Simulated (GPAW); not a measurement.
Here is a GPAW 26.7.0 calculation.

run.py

```python
from ase import Atoms
from ase.dft.bandgap import bandgap
from ase.io import write
from ase.units import GPa
from gpaw import GPAW, PW

atoms = Atoms(['Gd', 'Te'],
              cell=[[0.0, 3.1129287316, 3.1129287316],
                    [3.1129287316, 0.0, 3.1129287316],
                    [3.1129287316, 3.1129287316, 0.0]],
              scaled_positions=[[0.0, 0.0, 0.0],
                                [0.5, 0.5, 0.5]],
              pbc=True)
atoms.set_initial_magnetic_moments([7.0, 0.0])

calc = GPAW(mode=PW(800),
            xc='PBE',
            kpts={'size': (7, 7, 7), 'gamma': True},
            occupations={'name': 'fermi-dirac', 'width': 0.05},
            nbands=25,
            convergence={'density': 1e-05, 'energy': 1e-05},
            maxiter=150,
            txt='gpaw.txt')
atoms.calc = calc
energy = atoms.get_potential_energy()
forces = atoms.get_forces()
stress = atoms.get_stress()
calc.write('gs.gpw')
write('result.traj', atoms)
print(f'Energy: {energy:.6f} eV')
print('Forces (eV/A):')
print(forces.round(4))
print('Stress (GPa):', (stress / GPa).round(3))
print('Moments:', calc.get_magnetic_moments().round(3))
print('Fermi level:', round(calc.get_fermi_level(), 4), 'eV')
print(f'Gap: {bandgap(calc)[0]:.4f} eV, direct: {bandgap(calc, direct=True)[0]:.4f} eV')
```

Potentials or basis: GPAW PAW data sets (gpaw-data 1.2.1), pw.

Run with:

```sh
$ OMP_NUM_THREADS=1 python run.py
```

**Question.** What does it give for the site moments?

**Answer.** Gd +6.69; Te -0.03 μB.

**Question.** Estimate the band gap on the k mesh.

**Answer.** None (metal or under the smearing width).

Caveat: one-centre terms of the f shell are cut off; spin-orbit coupling is left out, which moves the levels of the heavy elements; a cell with one magnetic atom can't hold antiferromagnetic order, which such compounds often take; without U or exact exchange the f levels are misplaced, which can shift volumes. The state reached can hang on the start; a lower one may exist.

Run time: the PBE single point behind this (2 atoms in its input) needed 1.9 min on one thread of Arm Neoverse V2. The host was shared with other jobs.
